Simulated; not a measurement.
MgSe: how the free axis answers a strain

MgSe, Fm-3m, a = 5.509 Å. The program: PBE, PAW, 420 eV, Γ-centred 8×8×6 mesh on 4 atoms, Gaussian smearing 0.02 eV; no spin polarisation. Series: biaxial strain in the a-b plane, c and atoms relaxed; x is the strain in per cent. The axes a, b, c are those of the computed cell (3.895, 3.895, 5.509 Å), along [1 1 0], [-1 1 0], [0 0 1] of the cell named above. y is the change of c in per cent of 5.509 Å.

```
x (%) y (%)
 -6.0      ?
 -4.0   2.55
 -2.0   1.22
  0.0   0.00
  2.0  -1.16
  4.0  -2.21
  6.0  -3.18
```

**Question.** Fit y = c1 x + c2 x² to the other rows, say what c1 measures, and predict the missing y.

**Answer.** Least squares on the rows shown. y = −0.5945 x + 0.01066 x². With no stress along c, c1 = −2C12/C11 = -0.595. At x = -6.0 the fit asked for gives 3.95 %. The run gave 4.01 %, so the fit is 0.06 % too low, 0.83 % of the span of the series, against an rms of 0.008 % on the fitted rows. The row lies outside the fitted range. With a term in x³ added, a fit to the same known rows predicts 3.94 %, further off still.

Time and hardware: 14 of the runs behind this (inputs of 4 atoms) needed 14 to 68 s of wall time each (median 37 s), on one thread of Arm Neoverse N1. Among them: PBE single point, 14 s; PBE cell relaxation (6 runs), 42 to 68 s each. Each time covers all that its run computed. The hosts were shared with other jobs. The program was a development build.
